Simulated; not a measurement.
CaGaSiH (started from an entry of an open crystallographic database) with hydrogen sites as listed, relaxed with r2SCAN, was run in a PAW code under altered settings. All numbers are computed, without spin polarisation but where a row says otherwise.

```yaml
crystal:
  lattice:
    - [4.06798, 0.00000, 0.00000]
    - [-2.03399, 3.52297, 0.00000]
    - [0.00000, 0.00000, 4.75086]
  atoms:
    - { symbol: Ca, position: [0.33333, 0.66667, 0.99974] }
    - { symbol: Ga, position: [0.00000, 0.00000, 0.55697] }
    - { symbol: Si, position: [0.66667, 0.33333, 0.43751] }
    - { symbol: H, position: [0.00000, 0.00000, 0.92128] }
```

The base run's other keys:
```yaml
kpoints:
  mp_grid: { grid: [6, 6, 2] }
hamiltonian:
  xc: hse06
scf:
  occupations: { method: fixed }
  n_extra_bands: 5
```

It takes 17 iterations with 1323 plane waves at 420 eV and 14 k points, and leaves a mean stress of +0.70 GPa. The gap over this mesh is 0.735 eV. It ran on 4 threads of Arm Neoverse N1 (shared host).

Outcomes, with energy and stress as changes against the base:

| setting | outcome | ΔF (meV/atom) | Δ mean stress (GPa) | gap on the mesh (eV) | iterations | wall time |
| --- | --- | --- | --- | --- | --- | --- |
| scf.exx.ecutfock_ratio: 4 | converged | 0.0 | 0.0 | 0.735 | 17 | 29 s |
| PBE hybrid, exx coeff 0.4, omega 0.2078 1/Å | converged | – | -0.3 | 1.058 | 23 | 32 s |
| PBE hybrid, exx coeff 1.5, omega 0.5 1/Å | refused | – | – | – | – | 0.04 s |
| basis.ecutwfc: 900 | converged | -1.6 | 0.0 | 0.735 | 17 | 100 s |

A dash marks a value that wasn't obtained or can't be compared. Stress is positive in compression. The base took 26 s. The base's mesh is coarse for a hybrid, so its own values aren't converged.

- PBE hybrid, exx coeff 0.4, omega 0.2078 1/Å. That is 40 % exact exchange, screened with ω = 0.2078 1/Å, against HSE06's 25 % screened at 0.208 1/Å. The mean stress moves by -0.3 GPa and the gap on the mesh by +0.324 eV (to 1.058). Totals of different functionals aren't comparable. The program warns that on this mesh the truncation of the exchange isn't bounded, so part of the change can be an error of the mesh.
- PBE hybrid, exx coeff 1.5, omega 0.5 1/Å. The program doesn't start. Error: invalid value for `hamiltonian.xc.exx.coeff`: must be finite and in (0, 1]; got 1.5
- basis.ecutwfc: 900. 4163 plane waves in place of 1323. The free energy moves by -1.6 meV an atom, the mean stress by 0.0 GPa and the gap on the mesh by +0.001 eV (to 0.735). The base cutoff was converged to that degree.

Within 1 meV an atom, 0.1 GPa and 0.005 eV of the base stay: scf.exx.ecutfock_ratio: 4.

The program warns that its thresholds are loose for a hybrid's stress.

The meshes of the hybrids are coarse, so their gaps aren't converged to the digits shown.
